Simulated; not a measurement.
## WC on a mismatched substrate

The calculation used DFT r2SCAN, scalar-relativistic, plane waves, PAW. (500 eV cutoff, 24×24×18 k-mesh, Gaussian smearing of 0.10 eV, no spin polarisation)

The relaxed crystal:

```xyz
2
Lattice="2.9121 0.0000 0.0000 -1.4560 2.5219 0.0000 0.0000 0.0000 2.8362" Properties=species:S:1:pos:R:3 pbc="T T T"
W     0.0000    0.0000    0.0000
C     1.4560    0.8406    1.4181
```

The a-b plane is strained alike in both directions, as on a substrate, while c and the atoms relax within the symmetry that the strain leaves. Stress is positive in compression; energies are free energies at the smearing used, per atom. In a metal the modulus and the response of c depend on the k mesh and the smearing, and in simple metals such as Al they can be off by tens of per cent.

Spin–orbit coupling is left out, which can shift energies with elements as heavy as these.

```tsv
strain (%)	c (Å)	σ in plane (GPa)	ΔE (meV/atom)
-4.5	2.8863	50.05	135.12
-3.0	2.8680	31.34	58.00
-1.5	2.8513	14.74	14.07
+0.0	2.8362	0.08	0.00
+1.5	2.8212	-12.71	12.61
+3.0	2.8081	-23.99	49.21
+4.5	2.7958	-33.73	107.14
```

Problem. Get the biaxial modulus twice, from the stresses and from the energies of the innermost pair.

Solution. From stress: M = −Δσ/Δε = (14.74 − (-12.71)) / 0.030 = 915 GPa. Two in-plane directions each store σε/2, so the energy density is Mε²: M = (mean ΔE)/(V ε²) = 13.34 meV / (10.415 Å³ × 0.015²) × 0.16022 GPa Å³/meV = 912 GPa. The two agree.

Problem. How well does Mε², with M from the stresses, predict the outermost points?

Solution. 120.4 meV predicted against 135.1 computed at -4.5 %; 120.4 meV predicted against 107.1 computed at +4.5 %. Compression costs more than stretching, the usual sign of bonds that stiffen as they shorten.

Problem. How does c respond, and up to what thickness can a film with 1 % or 2 % misfit stay coherent on a thick substrate?

Solution. c answers with ε_c = −0.35 ε. In an isotropic solid that ratio is 2ν/(1 − ν), so ν = r/(2 + r) = 0.15. A film of thickness h stores Mε²h per area, 91.5 mJ/m² per nm at 1 %. The Matthews–Blakeslee balance for pure edge misfit dislocations, h = b/(8πf(1 + ν)) × (ln(h/b) + 1), with b taken as the in-plane vector a = 2.91 Å, solved by iteration, gives 3.5 nm at f = 1 % and 1.2 nm at 2 %. This is an isotropic estimate in which the moduli cancel; the real Burgers vector, glide system, anisotropy and slow kinetics can shift it by a factor of a few, mostly upward.

WC resists in-plane strain very strongly, with a biaxial modulus of about 915 GPa, while c changes by only about a third of the imposed strain and in the opposite sense. Both fit the bonding expected of this carbide: W 5d and C 2p states form strong, directional covalent bonds, and the electron count largely fills the bonding states while leaving the antibonding ones mostly empty. Each carbon sits in a trigonal prism of tungsten, so in-plane strain must stretch or bend W–C bonds, and a compensating change in c is costly too. The stress rises ever more steeply under compression and flattens under tension across the whole series, as expected when short-range repulsion grows and orbital overlap weakens with distance.

The value 0.15 is best read as a measure of the coupling between the basal plane and c, not as the Poisson ratio of polycrystalline WC, since the crystal is hexagonal. The smooth energy rise supports elastic resistance along this strain path, but doesn't test stability against shear or finite-wavelength phonons.

Wall times with 2 atoms in the input, where recorded: r2SCAN single point, 55 s on one thread of Intel Xeon at 2.5 GHz (Skylake/Cascade Lake); r2SCAN cell relaxation (6 runs), 3 to 3.9 min each on one thread of Arm Neoverse V2. Launch command: `dft run input.yaml --threads 1 --pin off --max-ram 2560MiB --backend cpu --events-out ev --progress --plain --runs-dir out`. The times give a sense of scale, and aren't a controlled comparison. The hosts were shared with other jobs. The program was a development build.
